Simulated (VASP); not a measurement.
Wanted: the native input for a VASP 6.6.1 run.

| Item | Value |
| --- | --- |
| Task | work function |
| Functional | PBE |
| Potentials or basis | VASP PAW PBE potentials, release 64 (Te, Bi_d, Se) |
| Cutoff | 520 eV |
| k mesh | 7 × 7 × 1 |
| Occupations | gaussian, width 0.05 eV |
| Spin | no spin polarisation |
| Dipole correction | yes |
| Further INCAR settings | ALGO = Normal; EDIFF = 1e-06 |

The structure of Bi2Te2Se lies in POSCAR:

```
Bi2Te2Se
1.0
    4.3219375235      0.0000000000      0.0000000000
   -2.1609687617      3.7429076889      0.0000000000
    0.0000000000      0.0000000000     32.8094743886
Te Bi Se
4 4 2
Direct
    0.0000000000      0.0000000000      0.2285925069
    0.3333333333      0.6666666667      0.4487698571
    0.6666666667      0.3333333333      0.5512301429
    0.0000000000      0.0000000000      0.7714074931
    0.3333333333      0.6666666667      0.2821667735
    0.0000000000      0.0000000000      0.3951955905
    0.0000000000      0.0000000000      0.6048044095
    0.6666666667      0.3333333333      0.7178332265
    0.6666666667      0.3333333333      0.3386811820
    0.3333333333      0.6666666667      0.6613188180
```

The cell isn't the ideal one: the (0 0 1) slab of Bi2Te2Se, cut from the database cell, not relaxed.

One way to write it, as run:

INCAR

```
SYSTEM = Bi2Te2Se
  PREC = Accurate
  ENCUT = 520
  EDIFF = 1E-6
  ISMEAR = 0
  SIGMA = 0.05
  LREAL = .False.
  LASPH = .True.
  NELM = 100
  ALGO = Normal
  ISIF = 2
  LWAVE = .False.
  LCHARG = .True.
  LDIPOL = .True.
  IDIPOL = 3
  DIPOL = 0.5 0.5 0.500
  GGA = PE
  LELF = .True.
  LVHAR = .True.
  LVACPOTAV = .True.
```

KPOINTS

```
regular mesh
0
Gamma
  7 7 1
  0 0 0
```

Potentials or basis: VASP PAW PBE potentials, release 64 (Te, Bi_d, Se).

Command:

```console
$ cat potpaw_PBE.64/Te/POTCAR potpaw_PBE.64/Bi_d/POTCAR potpaw_PBE.64/Se/POTCAR > POTCAR
$ mpirun -np 1 vasp_std > vasp.out
```

It gave:

* Largest force: 0.161 eV/Å
* Band gap on the k mesh: 0.73 eV, direct
* Ionisation potential of the upper face: 5.40 eV

Caveat: spin-orbit coupling is left out, which as a rule narrows the gap of such compounds by several tenths of an eV.

Wall time 7.2 min on 1 thread of Intel(R) Xeon(R) Platinum 8488C (Sapphire Rapids), on a shared host, peak memory 0.65 GiB.
